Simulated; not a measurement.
# Infrared modes and screening in In2Ge2O7 (C2/m)

Perturbation theory with PBEsol on the PBEsol cell, ground state and force constants on a 4×4×4 mesh. The values are computed, spin-unpolarised, and not measurements.

Space group C2/m (No. 12), monoclinic; conventional cell a = 6.654 Å, b = 8.869 Å, c = 4.961 Å, β = 102.1°, 13.01 Å³ an atom. In is surrounded by 6 O at 2.12–2.21 Å; Ge is surrounded by 4 O at 1.74–1.77 Å; O is surrounded by 1 Ge at 1.77 Å and 2 In at 2.12–2.21 Å; O is surrounded by 2 Ge at 1.74 Å; O is surrounded by 1 Ge at 1.77 Å and 2 In at 2.18 Å.

```yaml
crystal:
  lattice:
    - [3.32689, -4.43446, 0.00609]
    - [3.32689, 4.43446, 0.00609]
    - [-1.04819, 0.00000, 4.84859]
  atoms:
    - { symbol: In, position: [0.30709, 0.69291, 0.00000] }
    - { symbol: In, position: [0.69291, 0.30709, 0.00000] }
    - { symbol: Ge, position: [0.76316, 0.76316, 0.59437] }
    - { symbol: Ge, position: [0.23684, 0.23684, 0.40563] }
    - { symbol: O, position: [0.40721, 0.07383, 0.21174] }
    - { symbol: O, position: [0.92617, 0.59279, 0.78826] }
    - { symbol: O, position: [0.59279, 0.92617, 0.78826] }
    - { symbol: O, position: [0.07383, 0.40721, 0.21174] }
    - { symbol: O, position: [0.00000, 0.00000, 0.50000] }
    - { symbol: O, position: [0.41310, 0.41310, 0.72656] }
    - { symbol: O, position: [0.58690, 0.58690, 0.27344] }
```

Optical modes without the longitudinal term (negative means imaginary):

| ω (cm⁻¹) | degeneracy | IR intensity, summed over the level ((D/Å)²/amu) |
| --- | --- | --- |
| -66 | 1 | 4.07 |
| 30 | 1 | 2.36 |
| 110 | 1 | 0.00 |
| 127 | 1 | 0.00 |
| 148 | 1 | 1.63 |
| 153 | 1 | 0.00 |
| 170 | 1 | 0.00 |
| 178 | 1 | 2.66 |
| 205 | 1 | 18.97 |
| 250 | 1 | 7.11 |
| 257 | 1 | 0.00 |
| 263 | 1 | 0.05 |
| 286 | 1 | 0.00 |
| 291 | 1 | 2.31 |
| 294 | 1 | 0.00 |
| 322 | 1 | 0.00 |
| 361 | 1 | 0.00 |
| 381 | 1 | 0.00 |
| 399 | 1 | 14.12 |
| 453 | 1 | 28.55 |
| 473 | 1 | 0.00 |
| 488 | 1 | 0.00 |
| 518 | 1 | 6.05 |
| 686 | 1 | 40.81 |
| 695 | 1 | 29.81 |
| 711 | 1 | 3.54 |
| 761 | 1 | 0.00 |
| 773 | 1 | 0.00 |
| 790 | 1 | 0.00 |
| 979 | 1 | 18.47 |

One optical level at Γ is imaginary (66i cm⁻¹, printed negative). The program warns that the force constants, and all that is formed from them, aren't settled on this k mesh, so whether the cell is unstable needs a finer one. Of the real levels 14 are infrared active, the strongest at 686 cm⁻¹.

The electronic dielectric tensor ε∞ is 4.19, 3.92 and 3.88 along x, y and z. Born charges, averaged over directions: In +3.41, Ge +3.68, O -2.10 to -1.98 e. The program notes that the ground state's band table doesn't vouch for all the bands that the response reads.

For comparison, on the r2SCAN cell the mean ε∞ is 3.58 with r2SCAN (ground state on 4×4×4; least gap 2.75 eV in its run on 6×6×6 and the special points).

Spin-orbit coupling is left out.

Run times: 7 timed runs behind this took 5 to 89 s of wall time each (median 53 s), on one NVIDIA H100 GPU, with 2 threads of AMD EPYC 7R13 (Zen 3). For example: r2SCAN single point (11 atoms), 5 s; PBE band structure (11 atoms), 8.4 s; PBEsol relaxation (11 atoms), 33 s; r2SCAN relaxation (11 atoms), 53 s; PBEsol phonon run, 65 s; PBE relaxation (11 atoms), 76 s. This isn't a like-for-like benchmark. The hosts were shared with other jobs. The program was a development build.
